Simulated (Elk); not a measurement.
Write the native input for Elk 11.2.3 (patched build) that does the following.

```
Task                          : L, S and J expectation values
Functional                    : LDA
Potentials or basis           : APW+lo default
k mesh                        : 11 × 11 × 11
Occupations                   : fermi-dirac, width 0.027211 eV
Spin                          : spin-orbit coupling, no magnetisation
Offset of the k mesh (vkloff) : [0, 0, 0.5]
tasks                         : [0, 15, 16]
Muffin-tin radii              : Pa 2.91 bohr
nempty                        : 12
epspot                        : 1e-06
epsengy                       : 1e-05
maxscl                        : 120
spinorb                       : yes
```

Crystal: Pa.

```
CELL_PARAMETERS angstrom
-1.96250 1.96250 1.61900
1.96250 -1.96250 1.61900
1.96250 1.96250 -1.61900
ATOMIC_POSITIONS crystal
Pa 0.00000 0.00000 0.00000
```

One way to write it, as run:

elk.in

```
tasks
  0
  15
  16

xctype
  3

nempty
  12

epspot
  1e-06

epsengy
  1e-05

maxscl
  120

stype
  3

swidth
  0.000999986

spinorb
  .true.

sppath
  './'

avec
  -3.70858751958 3.70858751958 3.05946659577
  3.70858751958 -3.70858751958 3.05946659577
  3.70858751958 3.70858751958 -3.05946659577

atoms
  1
  'Pa.in'
  1
  0.0000000000 0.0000000000 0.0000000000   0.000 0.000 0.000

ngridk
  11 11 11

vkloff
  0 0 0.5
```

Pa.in

```
 'Pa'                                       : spsymb
 'protactinium'                             : spname
  -91.0000                                  : spzn
   421152.6456                              : spmass
  0.209657E-06    2.9100    53.9703    800    : rminsp, rmt, rmaxsp, nrmt
  27                                        : nstsp
   1   0   1   2.00000  T                   : nsp, lsp, ksp, occsp, spcore
   2   0   1   2.00000  T
   2   1   1   2.00000  T
   2   1   2   4.00000  T
   3   0   1   2.00000  T
   3   1   1   2.00000  T
   3   1   2   4.00000  T
   3   2   2   4.00000  T
   3   2   3   6.00000  T
   4   0   1   2.00000  T
   4   1   1   2.00000  T
   4   1   2   4.00000  T
   4   2   2   4.00000  T
   4   2   3   6.00000  T
   4   3   3   6.00000  T
   4   3   4   8.00000  T
   5   0   1   2.00000  T
   5   1   1   2.00000  T
   5   1   2   4.00000  T
   5   2   2   4.00000  T
   5   2   3   6.00000  T
   5   3   3   2.00000  F
   6   0   1   2.00000  F
   6   1   1   2.00000  F
   6   1   2   4.00000  F
   6   2   2   1.00000  F
   7   0   1   2.00000  F
   1                                        : apword
    0.1500   0  F                           : apwe0, apwdm, apwve
   0                                        : nlx
   6                                        : nlorb
   0   2                                    : lorbl, lorbord
    0.1500   0  F                           : lorbe0, lorbdm, lorbve
    0.1500   1  F
   1   2                                    : lorbl, lorbord
    0.1500   0  F                           : lorbe0, lorbdm, lorbve
    0.1500   1  F
   2   2                                    : lorbl, lorbord
    0.1500   0  F                           : lorbe0, lorbdm, lorbve
    0.1500   1  F
   3   2                                    : lorbl, lorbord
    0.1500   0  F                           : lorbe0, lorbdm, lorbve
    0.1500   1  F
   0   2                                    : lorbl, lorbord
    0.1500   0  F                           : lorbe0, lorbdm, lorbve
   -1.6682   0  T
   1   2                                    : lorbl, lorbord
    0.1500   0  F                           : lorbe0, lorbdm, lorbve
   -0.7444   0  T
```

Potentials or basis: APW+lo default.

Launch:

```console
$ OMP_NUM_THREADS=4 elk
```

It gave:

```yaml
Band_gap_on_the_k_mesh: none (metal or under the smearing width)
```

Caveat: the basis is light, so values aren't converged; spin-orbit coupling enters by a second variation, which tends to give splittings of heavy p shells too low and no reliable volumes; some core charge leaks from the spheres.

It took 56 s on 4 threads of Intel(R) Xeon(R) Platinum 8375C CPU @ 2.90GHz (Ice Lake), with other jobs on the host, peak memory 0.14 GiB.
